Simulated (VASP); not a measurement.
Crystal: ScAl2.

```xyz
6
Lattice="0.0000 3.7777 3.7777 3.7777 0.0000 3.7777 3.7777 3.7777 0.0000" Properties=species:S:1:pos:R:3 pbc="T T T"
Sc    1.8888    1.8888    1.8888
Sc    0.0000    0.0000    0.0000
Al    2.8332    2.8332    4.7221
Al    2.8332    4.7221    2.8332
Al    4.7221    2.8332    2.8332
Al    4.7221    4.7221    4.7221
```

The cell comes from a database or a generator and needn't be the stable form of this composition.

| Quantity | Value |
| --- | --- |
| Program | VASP 6.6.1 |
| Task | single point |
| Functional | PBE |
| Potentials or basis | VASP PAW PBE potentials, release 64 (Sc_sv, Al) |
| Cutoff | 520 eV |
| k mesh | 6 × 6 × 6 |
| Occupations | fermi-dirac, width 0.05 eV |
| Spin | no spin polarisation |

On this cell: pressure 1.2 GPa; largest force zero by symmetry; band gap on the k mesh none (metal or under the smearing width).

The same run follows on a disturbed copy (atoms moved at random, drawn with an rms of 0.05 Å):

```xyz
6
Lattice="0.0000 3.7777 3.7777 3.7777 0.0000 3.7777 3.7777 3.7777 0.0000" Properties=species:S:1:pos:R:3 pbc="T T T"
Sc    1.8957    1.9243    1.9516
Sc   -0.0224    0.0205    0.0527
Al    2.8457    2.7822    4.6742
Al    2.8045    4.6673    2.8447
Al    4.7431    2.8208    2.8311
Al    4.7064    4.7539    4.6882
```

Task: What does the disturbed cell give?

Result: The energy (extrapolated to zero smearing) moves by +9.6 meV/atom; pressure 1.4 GPa; largest force 0.510 eV/Å; band gap on the k mesh none (metal or under the smearing width).

Forces on the atoms (eV/Å):
```
Sc  -0.108 -0.245 -0.360
Sc   0.120 -0.149 -0.249
Al   0.009  0.174  0.479
Al  -0.005  0.350 -0.125
Al   0.042  0.089  0.040
Al  -0.058 -0.219  0.214
```

Stress tensor (GPa, compression positive):
```
 1.25  0.01 -0.02
 0.01  1.47  0.02
-0.02  0.02  1.49
```

Timing: of two timed runs behind this (PBE single point; inputs of 6 atoms), the shorter took 41 s of wall time and the longer 3.9 min, on one MPI rank of Intel Xeon Platinum 8559C (Emerald Rapids). Launch command: `mpirun -np 1 vasp_std > vasp.out`. The hosts were shared, so the times are rough.
